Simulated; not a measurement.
# CdSnAs2 (I-42d): notebook

Runs on CdSnAs2. Level: PBEsol. Tasks: relaxation of cell and atoms.

Everything below comes from runs of the program. Logs are shortened: lines on timing, memory, paths and dates and some standing lists are left out, and cuts for length are marked.

### Step 1. Starting point

It takes space group I-42d (No. 122, tetragonal). The conventional cell has a = 6.146 Å, b = 6.146 Å, c = 12.042 Å, α = 90.00°, β = 90.00°, γ = 90.00°. Sn (site symmetry -4) has 4 As at 2.63 Å as nearest neighbours. Cd (site symmetry -4) is surrounded by 4 As at 2.66 Å. As (site symmetry 2) has 2 Sn at 2.63 Å and 2 Cd at 2.66 Å as nearest neighbours.

The cell is a database's computed one.

### Step 2. Relaxation of cell and atoms, PBEsol, target pressure 5 GPa, at which the enthalpy is minimised

File input.yaml:

```yaml
crystal:
  lattice:
    - [-3.0730450726, 3.0730450726, 6.021164528]
    - [3.0730450726, -3.0730450726, 6.021164528]
    - [3.0730450726, 3.0730450726, -6.021164528]
  atoms:
    - { symbol: Sn, position: [0.5, 0.5, 0.0] }
    - { symbol: Sn, position: [0.25, 0.75, 0.5] }
    - { symbol: Cd, position: [0.75, 0.25, 0.5] }
    - { symbol: Cd, position: [0.0, 0.0, 0.0] }
    - { symbol: As, position: [0.875, 0.37964141, 0.00464141] }
    - { symbol: As, position: [0.12964141, 0.125, 0.50464141] }
    - { symbol: As, position: [0.375, 0.87035859, 0.99535859] }
    - { symbol: As, position: [0.62035859, 0.625, 0.49535859] }
hamiltonian:
  xc: pbesol
  pseudopotentials: { kind: paw }
kpoints:
  mp_grid: { grid: [6, 6, 6] }
scf:
  occupations: { method: fermi_dirac, width: 0.05 }
output:
  forces: true
  stress: true
  eigenvalues: true
  write_density: true
  write_potential: true
  elf: true
  volumetric_format: npy
relax:
  f_tol: 0.01
  max_steps: 40
  cell: { stress_tol: 0.05, p_target: 5.0 }
```

Potentials or basis: built-in PAW.

Command:

```console
$ dft run input.yaml --threads 4 --pin off --max-ram 11264MiB --backend cpu --events-out ev --progress --plain --runs-dir out
```

Log:

```text
Warning: RAYON_NUM_THREADS=4 ignored (pool sized by the plan → 4); use --threads N
Engine: dft, aarch64-unknown-linux-gnu
Pseudopotentials: kind: paw
Pseudopotential: Sn, paw, valence charge 14, recommended cutoff 420 eV (normal), Sn.paw
Pseudopotential: Cd, paw, valence charge 20, recommended cutoff 420 eV (normal), Cd.paw
Pseudopotential: As, paw, valence charge 15, recommended cutoff 420 eV (normal), As.paw
Functional definition: PBEsol
  exchange = pbesol_x
  correlation = pbesol_c
Crystal: 8 atoms, lattice volume = 227.446 Å³
Basis set: ecut = 420 eV, 4445 PW (Γ), exchange–correlation on 100×100×100 points (8 copies of the dense FFT grid, shifted against one another)
Bands: 77, of which v1, the nominal top of the filled ones, is band 64 counted from 1 (63 counted from 0)
Symmetry: 8 space group operations
Space group: I-42d (ITA 122), of the structure as read, at distance tolerance 6.1e-5 Å
k-points: 30 of 216 (time reversal used)
Non-local potential: Sn, projectors of the file, l = 0: 2, l = 1: 2, l = 2: 2, l = 3: 2
Non-local potential: Cd, projectors of the file, l = 0: 3, l = 1: 2, l = 2: 2, l = 3: 1
Non-local potential: As, projectors of the file, l = 0: 2, l = 1: 2, l = 2: 3, l = 3: 1
PAW form: soft (Blöchl's): semilocal exchange-correlation on the pseudo side does not see the compensation charge
PAW frozen core: Sn, regenerated for the run's functional, and the local potential with it (the file was generated under x = pbe(κ = 0.804, μ = 0.2195149727645171), c = pbe(β = 0.06672455060314922))
PAW frozen core: Cd, regenerated for the run's functional, and the local potential with it (the file was generated under x = pbe(κ = 0.804, μ = 0.2195149727645171), c = pbe(β = 0.06672455060314922))
PAW frozen core: As, regenerated for the run's functional, and the local potential with it (the file was generated under x = pbe(κ = 0.804, μ = 0.2195149727645171), c = pbe(β = 0.06672455060314922))
PAW one-centre angular grid: Sn, 590 points (default); XC on 64 Gauss nodes
PAW one-centre angular grid: Cd, 590 points (default); XC on 64 Gauss nodes
PAW one-centre angular grid: As, 590 points (default); XC on 64 Gauss nodes
Initial density: superposition of atomic densities (neutral atoms: chi_scale 0, normalization atom), corrected by the library's trained network
Initial wavefunctions: pseudopotential atomic-orbital guess
Functional: x = pbesol(κ = 0.804, μ = 0.12345679012345678), c = pbesol(β = 0.046)
SCF iter   1: F=—  HF=-47520.447785 eV  |F-HF|=—  |Δ(HF+E_count)|=         —  Δρ=3.79e-3  dr2=4.20e-2  ethr=1.77e-3  ⟨swp⟩=6.1  Hψ=8631  notcnv=0  defer=12
preconditioner: auto → Kerker (q_TF=auto, 2.479 Å⁻¹)  [metal: Δε(μ)=0.119 eV  Ē_g=14.224 eV  σ=0.050 eV  W_gap=0.42  n_scr=60 (ndim 8)  ℏωp=20.9 eV  f_vac=0.138  D(μ)=0.13/eV (n_scr^D=0)]
SCF iter   2: F=—  HF=-47520.437069 eV  |F-HF|=—  |Δ(HF+E_count)|=   1.07e-2  Δρ=1.76e-3  dr2=1.19e-2  ethr=3.28e-5  ⟨swp⟩=3.0  Hψ=4368  notcnv=0  defer=77
SCF iter   3: F=—  HF=-47520.434646 eV  |F-HF|=—  |Δ(HF+E_count)|=   2.42e-3  Δρ=7.35e-4  dr2=2.90e-3  ethr=9.29e-6  ⟨swp⟩=2.1  Hψ=2503  notcnv=0  defer=77
preconditioner: auto → Resta (q_TF=auto, 2.479 Å⁻¹)  ε∞=3.1  [insulator: Δε(μ)=0.526 eV  Ē_g=14.249 eV  σ=0.050 eV  W_gap=0.50  n_scr=60 (ndim 8)  ℏωp=20.9 eV  f_vac=0.136  D(μ)=0.14/eV (n_scr^D=0)  ε∞_Penn≈3.1]
SCF iter   4: F=—  HF=-47520.434509 eV  |F-HF|=—  |Δ(HF+E_count)|=   1.37e-4  Δρ=2.58e-4  dr2=2.62e-4  ethr=2.27e-6  ⟨swp⟩=2.0  Hψ=2932  notcnv=0  defer=77
SCF iter   5: F=—  HF=-47520.434664 eV  |F-HF|=—  |Δ(HF+E_count)|=   1.55e-4  Δρ=1.47e-4  dr2=5.53e-5  ethr=2.04e-7  ⟨swp⟩=2.0  Hψ=3833  notcnv=0  defer=77
SCF iter   6: F=—  HF=-47520.434663 eV  |F-HF|=—  |Δ(HF+E_count)|=   1.52e-6  Δρ=3.87e-5  dr2=2.84e-6  ethr=4.32e-8  ⟨swp⟩=2.0  Hψ=4013  notcnv=0  defer=77
[... 57 lines left out ...]
iter 1 solved again at ethr=1.24e-7 eV; its pass at ethr=3.10e-3 eV (dr2=1.59e-4 eV) is discarded
SCF iter   1: F=—  HF=-47520.214501 eV  |F-HF|=—  |Δ(HF+E_count)|=         —  Δρ=1.21e-4  dr2=5.14e-6  ethr=1.24e-7  ⟨swp⟩=3.7  Hψ=14203  notcnv=0
preconditioner: auto → Kerker (q_TF=auto, 2.518 Å⁻¹)  [metal: Δε(μ)=0.117 eV  Ē_g=14.651 eV  σ=0.050 eV  W_gap=0.44  n_scr=60 (ndim 8)  ℏωp=21.9 eV  f_vac=0.101  D(μ)=0.12/eV (n_scr^D=0)]
SCF iter   2: F=—  HF=-47520.214474 eV  |F-HF|=—  |Δ(HF+E_count)|=   2.67e-5  Δρ=6.13e-5  dr2=1.72e-6  ethr=4.01e-9  ⟨swp⟩=2.0  Hψ=4125  notcnv=0
SCF iter   3: F=—  HF=-47520.214475 eV  |F-HF|=—  |Δ(HF+E_count)|=   9.26e-7  Δρ=2.05e-5  dr2=2.78e-7  ethr=1.34e-9  ⟨swp⟩=2.0  Hψ=4232  notcnv=0
SCF iter   4: F=—  HF=-47520.214475 eV  |F-HF|=—  |Δ(HF+E_count)|=   1.64e-8  Δρ=3.17e-6  dr2=1.40e-8  ethr=2.17e-10  ⟨swp⟩=2.1  Hψ=3825  notcnv=0
SCF iter   5: F=—  HF=-47520.214475 eV  |F-HF|=—  |Δ(HF+E_count)|=   5.42e-9  Δρ=1.15e-6  dr2=2.30e-9  ethr=1.10e-11  ⟨swp⟩=2.0  Hψ=4171  notcnv=0
SCF iter   6: F=—  HF=-47520.214475 eV  |F-HF|=—  |Δ(HF+E_count)|=  2.11e-10  Δρ=1.91e-7  dr2=1.26e-10  ethr=1.79e-12  ⟨swp⟩=2.0  Hψ=3991  notcnv=0
SCF iter   7: F=-47520.214475 eV  HF=-47520.214475 eV  |F-HF|=1.46e-11  |Δ(HF+E_count)|=  1.46e-11  Δρ=9.52e-8  dr2=3.06e-11  ethr=1.00e-12  ⟨swp⟩=6.0  Hψ=9618  notcnv=0
SCF 6 converged in 7 iterations: F = -47520.214475 eV  dr2 = 3.06e-11
relax step   6: F+E_penalty+E_count = -47520.21447521 eV  Δ(F+E_penalty+E_count) = +3.825e-3 eV  max|allowed force component| = 5.602e-3 eV/Å  Δτ_max = 0.0000 Å  P = +4.991 GPa  Ω = 207.162 Å³  stress off target by 1.13e-2 GPa  SCF on the basis re-selected at this cell (its energy is not comparable with the rows above)  (7 SCF iters)
basis re-selected at this cell: Δ(F+E_penalty+E_count) = +3.825e-3 eV, ΔP = -0.004 GPa vs the last step (what re-selecting the basis moved, of the pressure what is left beyond the Pulay correction that the steps carried, after the strain that the cell walked since its last selection, with what the two solves' SCF thresholds leave and, on support functions, any second-order correction that the steps lacked; it is no measure of the basis error at this ecutwfc). This SCF's stress stands 1.13e-2 GPa from its target on what of the cell is left free (relax.cell.stress_tol is 5.00e-2 GPa) and its largest allowed force component is 5.60e-3 eV/Å (relax.f_tol is 1.00e-2 eV/Å): within both
SCF converged after 7 iterations
Free energy (F): -47520.214475 eV
Harris-Foulkes:  -47520.214475 eV  (|F-HF|=1.46e-11)
Internal energy: -47520.213260 eV  (E = F + TS)
E sigma→0 (E₀):  -47520.213868 eV
Entropy (-TS):   -0.001215 eV (-0.152 meV/atom)
Fermi energy:    9.378978 eV
--- Per-component energies (eV) ---
  E_band       = -2162.722918
  E_kinetic    = 1804.950318
  E_local      = -17217.752185  (includes V_loc(G=0)·N_el)
  E_nonlocal   = -2661.104923
  E_hartree    = 8868.292454
  E_xc         = -1426.244108
  E_vxc        = -956.229774  (∫ρ·V_xc dr)
  E_paw        = -23333.242151  (= ΣΔE_a)
  E_vpaw       = -869.171909  (= ΣTr[D̂ρ^β])
  E_aug_tail   = 0.000052  (compensation charges beyond the density's cutoff)
  E_ewald      = -13560.232031
  E_core_change = 5.119314  (= ΣΔE_core)
  E_smearing   = -0.001215  (= −TS)
  E_closure    = 0.000000  (closes the sum)
  Σ components = -47520.214475   (vs F -47520.214475, Δ=0.00e0)
--- Forces (eV/Å), atoms counted from 1 ---
  atom   1  Sn    -0.00000000     0.00000000     0.00000000
  atom   2  Sn    -0.00000000     0.00000000    -0.00000000
  atom   3  Cd    -0.00000000    -0.00000000    -0.00000000
  atom   4  Cd    -0.00000000     0.00000000    -0.00000000
  atom   5  As     0.00560179     0.00000000    -0.00000000
  atom   6  As     0.00000000     0.00560179    -0.00000000
  atom   7  As    -0.00560179     0.00000000     0.00000000
  atom   8  As     0.00000000    -0.00560179     0.00000000
  max |Σ_I F_I| component: 2.86e-17 eV/Å
--- Stress (GPa, compression-positive) ---
        4.988718      -0.000000       0.000000
       -0.000000       4.988718       0.000000
        0.000000       0.000000       4.995367
  P = ⅓ Tr σ = 4.9909 GPa (49.909 kbar)
--- Band table (eV; the first three rows and the last of 30) ---
  k-point 0: bands = ["-93.0413", "-93.0413", "-54.1409", "-54.1406", "-54.1268", "-54.1268", "-54.1267", "-54.1267", "-26.0343", "-26.0342", "-26.0337", "-26.0337", "-26.0321", "-26.0317", "-26.0317", "-26.0316", "-25.9742", "-25.9739", "-25.9737", "-25.9737", "-25.9526", "-25.9521", "-25.9517", "-25.9517", "-25.9386", "-25.9384", "-25.9384", "-25.9383", "-12.3845", "-12.3832", "-12.3832", "-12.3653", "-12.3542", "-12.3542", "-12.3186", "-12.3127", "-12.3120", "-12.3047", "-3.3666", "-1.6344", "-1.6344", "-1.6075", "0.6396", "0.6811", "0.7065", "0.7065", "0.8578", "0.9126", "0.9368", "1.2665", "1.2911", "1.2911", "1.4638", "2.8776", "4.6319", "5.5340", "5.5340", "5.8206", "5.9984", "6.8683", "6.8683", "9.1845", "9.2719", "9.2719", "9.3889", "10.4640", "11.0538", "12.4270", "12.4270", "12.6813", "13.6100", "13.6100", "13.6476", "13.8889", "14.8300", "14.8300", "15.2242"]
  k-point 1: bands = ["-93.0413", "-93.0413", "-54.1408", "-54.1406", "-54.1268", "-54.1268", "-54.1267", "-54.1267", "-26.0343", "-26.0341", "-26.0338", "-26.0338", "-26.0321", "-26.0317", "-26.0316", "-26.0316", "-25.9741", "-25.9738", "-25.9737", "-25.9737", "-25.9524", "-25.9521", "-25.9518", "-25.9518", "-25.9386", "-25.9384", "-25.9383", "-25.9383", "-12.3850", "-12.3830", "-12.3806", "-12.3654", "-12.3560", "-12.3556", "-12.3178", "-12.3128", "-12.3115", "-12.3051", "-3.2235", "-1.7821", "-1.7073", "-1.6182", "0.6422", "0.6962", "0.6965", "0.7240", "0.8693", "0.9104", "0.9364", "1.0846", "1.1714", "1.2953", "1.6829", "2.9852", "4.5588", "5.4942", "5.5836", "6.0178", "6.2830", "7.0115", "7.1280", "7.4712", "8.7381", "9.1629", "10.5495", "10.8350", "11.9865", "12.3421", "12.3687", "12.9949", "13.2879", "13.3617", "13.6352", "14.0086", "14.9070", "15.2113", "16.4230"]
  k-point 2: bands = ["-93.0413", "-93.0413", "-54.1408", "-54.1407", "-54.1268", "-54.1268", "-54.1267", "-54.1267", "-26.0341", "-26.0340", "-26.0339", "-26.0339", "-26.0320", "-26.0318", "-26.0316", "-26.0316", "-25.9740", "-25.9738", "-25.9738", "-25.9738", "-25.9522", "-25.9520", "-25.9519", "-25.9519", "-25.9386", "-25.9384", "-25.9383", "-25.9383", "-12.3846", "-12.3830", "-12.3754", "-12.3658", "-12.3601", "-12.3586", "-12.3159", "-12.3132", "-12.3099", "-12.3063", "-2.8566", "-2.0981", "-1.8221", "-1.6812", "0.6037", "0.6995", "0.7072", "0.8405", "0.8926", "0.9069", "0.9233", "0.9878", "1.0660", "1.1781", "1.9534", "2.8094", "4.2573", "5.3561", "5.5148", "6.5934", "6.8824", "7.0520", "7.5414", "7.6960", "8.1450", "8.8560", "10.8608", "10.8854", "11.6850", "12.0495", "12.9782", "13.1055", "13.3343", "13.7359", "14.1312", "14.5266", "14.7651", "14.9542", "15.9085"]
  k-point 29: bands = ["-93.0413", "-93.0413", "-54.1407", "-54.1407", "-54.1269", "-54.1269", "-54.1267", "-54.1267", "-26.0343", "-26.0343", "-26.0337", "-26.0337", "-26.0318", "-26.0318", "-26.0317", "-26.0317", "-25.9740", "-25.9740", "-25.9737", "-25.9737", "-25.9524", "-25.9524", "-25.9517", "-25.9517", "-25.9385", "-25.9385", "-25.9384", "-25.9384", "-12.3872", "-12.3872", "-12.3748", "-12.3748", "-12.3500", "-12.3500", "-12.3184", "-12.3184", "-12.3058", "-12.3058", "-2.6485", "-2.6485", "-1.6400", "-1.6400", "0.6060", "0.6060", "0.7571", "0.7571", "0.8550", "0.8550", "0.9582", "0.9582", "1.1469", "1.1469", "2.5318", "2.5318", "5.7015", "5.7015", "6.1515", "6.1515", "6.7822", "6.7822", "7.5399", "7.5399", "8.0169", "8.0169", "10.5432", "10.5432", "10.7198", "10.7198", "11.5524", "11.5524", "12.4406", "12.4406", "15.2652", "15.2652", "15.6069", "15.6069", "16.0756"]
--- Relaxed structure (5 steps of the walk, 5 accepted, 1 SCFs on fresh bases) ---
  F+E_penalty+E_count = -47520.21447521 eV   max|allowed force component| = 5.602e-3 eV/Å   (the final SCF, on the basis selected at the relaxed cell)
  cell:  # Å, volume = 207.1617 Å³
    - [-2.9768177230199457, 2.9768177230199457, 5.844468853219234]
    - [2.9768177230199457, -2.9768177230199457, 5.844468853219234]
    - [2.9768177230199457, 2.9768177230199457, -5.844468853219234]
  atoms:
    - { symbol: Sn, position: [0.5, 0.5, -1.411241484418835e-19] }
    - { symbol: Sn, position: [0.24999999999999997, 0.7500000000000001, 0.5000000000000001] }
    - { symbol: Cd, position: [0.7500000000000001, 0.24999999999999997, 0.5000000000000001] }
    - { symbol: Cd, position: [-3.669368462283771e-34, -1.4112414844188424e-19, -1.4112414844188427e-19] }
    - { symbol: As, position: [0.8749999999999999, 0.37443791382149255, -0.0005620861785073372] }
    - { symbol: As, position: [0.12443791382149269, 0.12499999999999997, 0.4994379138214926] }
    - { symbol: As, position: [0.375, 0.8755620861785075, 1.0005620861785074] }
    - { symbol: As, position: [0.6255620861785074, 0.625, 0.5005620861785073] }
```

Wall time 2.1 min (4 threads of Arm Neoverse V1, shared host); peak memory 0.95 GiB.

Results:

```yaml
Free_energy: -47520.2145 eV
Relaxed_volume: 25.90 Å³/atom
Relaxed_cell: a = 7.203 Å, b = 7.203 Å, c = 7.203 Å, α = 131.18°, β = 131.18°, γ = 71.53°
Space_group_after_relaxing_to_0.05_Å: I-42d (No. 122)
Energy_change_on_relaxing_the_enthalpy_is_what_falls: +27.5 meV/atom
Ionic_steps: 6
Pressure_after_relaxing: 5.0 GPa
Largest_force_after_relaxing: 0.006 eV/Å
Band_gap_on_the_k_mesh: 0.12 eV, direct
```

Forces in eV/Å, atoms in the order of the input:
```
Sn   0.000  0.000  0.000
Sn   0.000  0.000  0.000
Cd   0.000  0.000  0.000
Cd   0.000  0.000  0.000
As   0.006  0.000  0.000
As   0.000  0.006  0.000
As  -0.006  0.000  0.000
As   0.000 -0.006  0.000
```

Step by step:
```csv
step,energy change (eV),largest force (eV/Å),volume (Å³)
1,0.0000,0.1529,227.45
2,0.6882,0.0076,196.57
3,0.1659,0.0229,208.91
4,0.2138,0.0013,207.24
5,0.2164,0.0060,207.16
6,0.2202,0.0056,207.16
```

Final structure:
```
Sn Cd As
1.0
    -2.97682    2.97682    5.84447
     2.97682   -2.97682    5.84447
     2.97682    2.97682   -5.84447
Sn Cd As
2 2 4
Direct
  0.50000 0.50000 0.00000
  0.25000 0.75000 0.50000
  0.75000 0.25000 0.50000
  0.00000 0.00000 0.00000
  0.87500 0.37444 0.99944
  0.12444 0.12500 0.49944
  0.37500 0.87556 0.00056
  0.62556 0.62500 0.50056
```

Levels at points of the mesh, in eV from the valence-band top:
| k point | band 61 | band 62 | band 63 | band 64 | band 65 | band 66 | band 67 | band 68 |
| --- | --- | --- | --- | --- | --- | --- | --- | --- |
| (0.00, 0.00, 0.00) | -2.40 | -0.09 | 0.00 | 0.00 | 0.12 | 1.19 | 1.78 | 3.16 |
| (0.00, 0.00, -0.50) | -1.10 | -1.10 | -0.68 | -0.68 | 0.75 | 0.75 | 2.57 | 2.57 |
| (0.00, -0.50, 0.00) | -2.26 | -1.70 | -1.43 | -0.87 | 2.13 | 2.31 | 2.56 | 3.43 |
| (-0.50, -0.50, -0.50) | -1.73 | -1.73 | -1.26 | -1.26 | 1.27 | 1.27 | 1.45 | 1.45 |

Caveat: the plane-wave basis is chosen anew once the cell has moved, so the energies of steps on either side of that aren't comparable; spin-orbit coupling is left out, which moves the levels of the heavy elements; the PAW data sets come from PBE, with cores solved anew for the run's functional, which leaves a small shift of forces and pressure.

### Step 3. Relaxation of cell and atoms, PBEsol, target pressure 10 GPa, at which the enthalpy is minimised

input.yaml: that of step 2 with these lines changed.

```diff
@@ -32,2 +32,2 @@
   max_steps: 40
-  cell: { stress_tol: 0.05, p_target: 5.0 }
+  cell: { stress_tol: 0.05, p_target: 10.0 }
```

Potentials or basis: built-in PAW.

Command:

```console
$ dft run input.yaml --threads 4 --pin off --max-ram 11264MiB --backend cpu --events-out ev --progress --plain --runs-dir out
```

Log:

```text
Warning: RAYON_NUM_THREADS=4 ignored (pool sized by the plan → 4); use --threads N
[... 8 set-up lines as earlier in the session ...]
Crystal: 8 atoms, lattice volume = 227.446 Å³
Basis set: ecut = 420 eV, 4445 PW (Γ), exchange–correlation on 100×100×100 points (8 copies of the dense FFT grid, shifted against one another)
Bands: 77, of which v1, the nominal top of the filled ones, is band 64 counted from 1 (63 counted from 0)
[... 122 lines left out ...]
--- Relaxed structure (4 steps of the walk, 4 accepted, 1 SCFs on fresh bases) ---
  F+E_penalty+E_count = -47519.68675218 eV   max|allowed force component| = 8.371e-4 eV/Å   (the final SCF, on the basis selected at the relaxed cell)
  cell:  # Å, volume = 195.6793 Å³
    - [-2.9243692392765257, 2.9243692392765257, 5.720321512523197]
    - [2.9243692392765257, -2.9243692392765257, 5.720321512523197]
    - [2.9243692392765257, 2.9243692392765257, -5.720321512523197]
  atoms:
    - { symbol: Sn, position: [0.5, 0.5, -7.056207422094079e-20] }
    - { symbol: Sn, position: [0.24999999999999997, 0.7500000000000001, 0.5000000000000001] }
    - { symbol: Cd, position: [0.7500000000000001, 0.24999999999999997, 0.5000000000000001] }
    - { symbol: Cd, position: [-6.219070580670002e-34, -7.056207422094107e-20, -7.056207422094211e-20] }
    - { symbol: As, position: [0.875, 0.37358936282265676, -0.0014106371773432436] }
    - { symbol: As, position: [0.12358936282265681, 0.12499999999999997, 0.49858936282265676] }
    - { symbol: As, position: [0.375, 0.8764106371773434, 1.0014106371773432] }
    - { symbol: As, position: [0.6264106371773432, 0.625, 0.5014106371773432] }
```

rho_z.tsv:

```text
# z_ang	rho[e/angstrom^3]
# format = dft-planar-average/11
# lattice	-2.924369239	2.924369239	5.720321513
# lattice	2.924369239	-2.924369239	5.720321513
# lattice	2.924369239	2.924369239	-5.720321513
# sites	8
# site	50	-0.000000000	0.000000000	5.720321513
# site	50	2.924369239	-0.000000000	2.860160756
# site	48	-0.000000000	2.924369239	2.860160756
# site	48	-0.000000000	-0.000000000	0.000000000
# site	33	-1.470435068	1.462184620	7.150401891
# site	33	1.462184620	1.453934172	-1.430080378
# site	33	4.394804307	1.462184620	1.430080378
# site	33	1.462184620	1.470435068	4.290241134
0.000000	1.463566e0
0.147057	1.410467e0
0.294115	1.265031e0
0.441172	1.062574e0
0.588229	8.451150e-1
0.735286	6.468980e-1
[... 40 lines left out ...]
6.764635	1.265031e0
6.911693	1.410467e0
```

Wall time 98 s (4 threads of Arm Neoverse V1, shared host); peak memory 0.95 GiB.

Results:

```
Free energy                                            : -47519.6868 eV
Relaxed volume                                         : 24.46 Å³/atom
Relaxed cell                                           : a = 7.059 Å, b = 7.059 Å, c = 7.059 Å, α = 131.05°, β = 131.05°, γ = 71.73°
Space group after relaxing (to 0.05 Å)                 : I-42d (No. 122)
Energy change on relaxing (the enthalpy is what falls) : +93.5 meV/atom
Ionic steps                                            : 5
Pressure after relaxing                                : 10.0 GPa
Band gap on the k mesh                                 : none (metal or under the smearing width)
```

Step by step:
| step | energy change (eV) | largest force (eV/Å) | volume (Å³) |
| --- | --- | --- | --- |
| 1 | 0.0000 | 0.1529 | 227.45 |
| 2 | 0.7228 | 0.1738 | 196.07 |
| 3 | 0.7539 | 0.0136 | 195.49 |
| 4 | 0.7422 | 0.0002 | 195.68 |
| 5 | 0.7479 | 0.0008 | 195.68 |

Final structure:
```
Sn Cd As
1.0
    -2.92437    2.92437    5.72032
     2.92437   -2.92437    5.72032
     2.92437    2.92437   -5.72032
Sn Cd As
2 2 4
Direct
  0.50000 0.50000 0.00000
  0.25000 0.75000 0.50000
  0.75000 0.25000 0.50000
  0.00000 0.00000 0.00000
  0.87500 0.37359 0.99859
  0.12359 0.12500 0.49859
  0.37500 0.87641 0.00141
  0.62641 0.62500 0.50141
```

Caveat: the plane-wave basis is chosen anew once the cell has moved, so the energies of steps on either side of that aren't comparable; the PAW data sets come from PBE, with cores solved anew for the run's functional, which leaves a small shift of forces and pressure.

(Continued in part 2 of 2.)
